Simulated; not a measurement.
**Cr: single point with PBEsol**

Cr:

```
CELL_PARAMETERS angstrom
2.71400 0.00000 0.00000
-1.35700 2.35039 0.00000
0.00000 0.00000 4.41000
ATOMIC_POSITIONS crystal
Cr 0.66667 0.33333 0.75000
Cr 0.33333 0.66667 0.25000
```

This isn't the form of Cr at room conditions, which is bcc.

```json
{
 "Program": "unnamed code",
 "Task": "single point",
 "Functional": "PBEsol",
 "Potentials or basis": "all-electron LAPW, scalar-relativistic",
 "Cutoff": "255 eV (chosen from the basis error)",
 "Basis error allowed": "0.001 eV/atom",
 "k mesh": "11 × 11 × 6",
 "Occupations": "fermi-dirac, width 0.05 eV",
 "Spin": "collinear spin, ferromagnetic start",
 "Starting moments": "[3.0, 3.0] μB"
}
```

- Pressure: -32.1 GPa
- Band gap on the k mesh: none (metal or under the smearing width)
- Net moment: 1.65 μB per cell
- Absolute moment: 1.65 μB per cell
- Site moments: Cr +0.79 μB

Stress tensor (GPa, compression positive):
```
-33.72   0.00   0.00
  0.00 -33.72   0.00
  0.00   0.00 -29.00
```

Levels at points of the mesh, in eV from the Fermi level:
Spin up:
```csv
k point,band 13,band 14,band 15,band 16,band 17,band 18
"(0.00, 0.00, 0.00)",-0.60,-0.27,-0.27,0.19,0.19,0.37
"(0.00, 0.00, -0.50)",-0.70,-0.70,-0.70,-0.70,1.09,1.09
```
Spin down:
```
            k point  band 11  band 12  band 13  band 14  band 15  band 16
 (0.00, 0.00, 0.00)    -0.01     0.05     0.05     0.44     0.44     0.65
(0.00, 0.00, -0.50)    -0.58    -0.58     0.00     0.00     0.00     0.00
```

Wall time 10 s on 2 threads of AMD EPYC 9R45 96-Core Processor (Zen 5), with other jobs on the host, peak memory 0.64 GiB.

Caveat: the pressure on the cell as given is tens of GPa.
